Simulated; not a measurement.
Runs of the program on YbB6. The structure is cubic, space group Pm-3m (No. 221). The conventional cell has a = 4.144 Å, b = 4.144 Å, c = 4.144 Å, α = 90.00°, β = 90.00°, γ = 90.00°. Yb (site symmetry m-3m) has 24 B at 3.05 Å as nearest neighbours. Around B (site symmetry 4mm) lie 5 B at 1.72 Å.

```csv
task,level,cell,k mesh,cutoff (eV),points for each segment of the path,gap on the mesh (eV),pressure (GPa),moment (μB),relaxed volume (Å³/atom),largest force (eV/Å)
band structure,BLYP,as given,5 × 5 × 5,420,10,none,(b),0.00,-,1.56
band structure,PBEsol,as given,6 × 6 × 6,420,10,none,-2.9,0.00,-,1.62
relaxation of cell and atoms,r2SCAN,relaxed,7 × 7 × 7,500,-,-,0.0,0.00,(c),-
relaxation of cell and atoms,PBEsol,relaxed,7 × 7 × 7,420,-,-,0.0,0.00,9.83,0.01
band structure,r2SCAN,as given,7 × 7 × 7,500,10,none,-1.5,0.00,-,1.57
band structure,LDA,as given,7 × 7 × 7,420,10,none,-7.4,0.00,-,1.40
band structure,PBEsol,as given,7 × 7 × 7,420,10,none,-2.9,0.00,-,1.62
band structure,LDA,as given,6 × 6 × 6,420,10,none,-7.4,0.00,-,(a)
```

Alike in all rows: potentials or basis built-in PAW; spin collinear, ferromagnetic start; smearing fermi-dirac 0.05 eV.

Task: Estimate the missing entries.

Result: (a) 1.41; (b) 2.7; (c) 9.92.

Caveats: spin-orbit coupling is left out, which moves the levels of the heavy elements; without U or exact exchange the f levels are misplaced, which can shift volumes; the PAW data sets come from PBE, with cores solved anew for the run's functional, which leaves a small shift of forces and pressure; forces of over 1 eV/Å show positions far from the minimum, so gaps and moduli don't describe the material at rest (some runs); the magnetic or orbital state may not be the lowest (some runs); odd divisions of the mesh miss points on the zone boundary, where band edges often lie, so the gap on the mesh can be too wide (some runs); the plane-wave basis is chosen anew once the cell has moved, so the energies of steps on either side of that aren't comparable (some runs).

A k mesh can miss the band edges, and the runs leave out spin-orbit coupling on Yb.

A gap of «none» marks a metal or a gap under the smearing width.

Not every run made on this cell is shown here.

Wall times with 7 atoms in the input: BLYP band structure, 3.9 s; LDA band structure (2 runs), 4.7 to 7.2 s each; PBEsol band structure (2 runs), 7.4 to 8.7 s each; r2SCAN band structure, 12 s; PBEsol cell relaxation, 14 s; r2SCAN cell relaxation, 27 s. They ran on 4 threads of various Arm Neoverse and Intel Xeon processors. Launch command: `dft run input.yaml --threads 4 --pin off --max-ram 11264MiB --backend cpu --events-out ev --progress --plain --runs-dir out`. The times give a sense of scale, and aren't a controlled comparison. The hosts were shared, and the program was a development build.
